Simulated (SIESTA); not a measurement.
## ZrS in SIESTA: convergence with real-space mesh cutoff

Input of the first run (real-space mesh cutoff 100 Ry); the others differ in this setting and in those tied to it:

The input run.py:

```python
from ase import Atoms
from ase.calculators.siesta import Siesta
from ase.units import Ry, GPa

atoms = Atoms(
    ['Zr', 'S'],
    cell=[
        [0.0, 2.625, 2.625],
        [2.625, 0.0, 2.625],
        [2.625, 2.625, 0.0],
    ],
    scaled_positions=[
        [0.005833, 0.014838, -0.014813],
        [0.502199, 0.492595, 0.49429],
    ],
    pbc=True,
)

fdf = {
    'SCFMustConverge': False,
    'OccupationFunction': 'FD',
    'ElectronicTemperature': '0.05 eV',
    'MaxSCFIterations': '120',
    'SCF.Mixer.Method': 'Pulay',
    'SCF.Mixer.Weight': '0.25',
    'SCF.Mixer.History': '8',
    'SCF.DM.Tolerance': '5.0e-05',
    'SCF.H.Tolerance': '1.0e-03 eV',
    'WriteForces': 'true',
    'Charge.Mulliken': 'end',
    'PAO.Basis': ['Zr.1 5', 'n=4 0 2', '  3.504 0.000', 'n=5 0 2', '  8.951 0.000', 'n=4 1 2', '  4.065 0.000', 'n=5 1 1', '  8.951', 'n=4 2 2', '  7.326 0.000'],
}
calc = Siesta(
    label="ZrS",
    command="siesta < PREFIX.fdf > PREFIX.out",
    pseudo_path="pseudos",
    pseudo_qualifier="",
    xc=('LDA', 'PW92'),
    basis_set="DZP",
    mesh_cutoff=100 * Ry,
    energy_shift=0.003 * Ry,
    kpts=[7, 7, 7],
    spin="non-polarized",
    fdf_arguments=fdf,
)
atoms.calc = calc

print(f"energy = {atoms.get_potential_energy():.6f} eV")
free = atoms.get_potential_energy(force_consistent=True)
print(f"free energy = {free:.6f} eV")
print("forces (eV/A):")
print(atoms.get_forces(apply_constraint=False).round(6))
print("stress (GPa, Voigt order, tension positive):", (atoms.get_stress() / GPa).round(4))
```

Potentials or basis: PseudoDojo 0.4 standard (LDA files), DZP (energy shift 0.003 Ry; two zetas on semicore shells).

Launch:

```sh
$ python run.py
```

The cell isn't the ideal one: atoms moved at random, drawn with an rms of 0.05 Å.

Hardware: 1 thread of Intel(R) Xeon(R) Platinum 8259CL CPU @ 2.50GHz (Skylake/Cascade Lake) (shared host).

```csv
real-space mesh cutoff,"energy less the tightest run, at zero smearing (meV/atom)",largest force (eV/Å),SCF cycles,CPU time (s),peak memory (GiB)
100 Ry,-0.04,0.351,8,17,0.18
150 Ry,-0.02,0.344,8,18,0.18
200 Ry,0.01,0.345,8,23,0.2
300 Ry,-0.01,0.346,8,27,0.2
400 Ry,0.00,0.345,8,36,0.23
500 Ry,0.00,0.344,8,51,0.28
700 Ry,0.00,0.345,8,61,0.29
900 Ry,0.00,0.345,8,86,0.38
1200 Ry,0.00,0.345,8,100,0.44
```

Against the tightest run, the energy stays within 1 meV/atom from 100 Ry on; the largest force stays within 0.005 eV/Å from 150 Ry on. Values are those asked for, which the program may round to a finer grid. The tightest run that finished is the yardstick and may itself not be fully converged.

Caveat, for the tightest run too: the basis of atomic orbitals isn't converged, which shifts pressures, moduli and gaps.
